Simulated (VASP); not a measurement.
Crystal: MgZrF6.

```
CELL_PARAMETERS angstrom
0.00000 3.98802 3.98802
3.98802 0.00000 3.98802
3.98802 3.98802 0.00000
ATOMIC_POSITIONS crystal
Mg 0.50000 0.50000 0.50000
Zr 0.00000 0.00000 0.00000
F 0.74762 0.25238 0.25238
F 0.25238 0.74762 0.74762
F 0.25238 0.74762 0.25238
F 0.74762 0.25238 0.74762
F 0.25238 0.25238 0.74762
F 0.74762 0.74762 0.25238
```

The cell comes from a database or a generator and needn't be the stable form of this composition.

* Program: VASP 6.6.1
* Task: relaxation of cell and atoms
* Functional: PBE
* Potentials or basis: VASP PAW PBE potentials, release 64 (Mg, Zr_sv, F)
* Cutoff: 600 eV
* k mesh: 6 × 6 × 6
* Occupations: gaussian, width 0.02 eV
* Spin: no spin polarisation

At the start: pressure 2.4 GPa; volume 15.86 Å³/atom.

**Question.** How do energy, volume and symmetry change on relaxing?

**Answer.** Over 4 steps the energy falls by 3.2 meV/atom and the volume is 16.31 Å³/atom (+2.9 %); space group Fm-3m (No. 225, to 0.05 Å).

The path:
```tsv
step	energy change (eV)	largest force (eV/Å)	pressure (GPa)	volume (Å³)
1	0.0000	0.0425	2.39	126.85
2	-0.0153	0.2994	-1.05	131.24
3	-0.0210	0.1862	0.08	129.71
4	-0.0259	0.0091	0.02	130.49
```

Final structure:
```
Mg Zr F
1.0
     0.00000    4.02582    4.02582
     4.02582    0.00000    4.02582
     4.02582    4.02582    0.00000
Mg Zr F
1 1 6
Direct
  0.50000 0.50000 0.50000
  0.00000 0.00000 0.00000
  0.74846 0.25154 0.25154
  0.25154 0.74846 0.74846
  0.25154 0.74846 0.25154
  0.74846 0.25154 0.74846
  0.25154 0.25154 0.74846
  0.74846 0.74846 0.25154
```

Cost: the PBE cell relaxation behind this (8 atoms in its input) took 6.7 min of wall time on one MPI rank of Intel Xeon Platinum 8488C (Sapphire Rapids). The command was `mpirun -np 1 vasp_std > vasp.out`. The host was shared with other jobs.
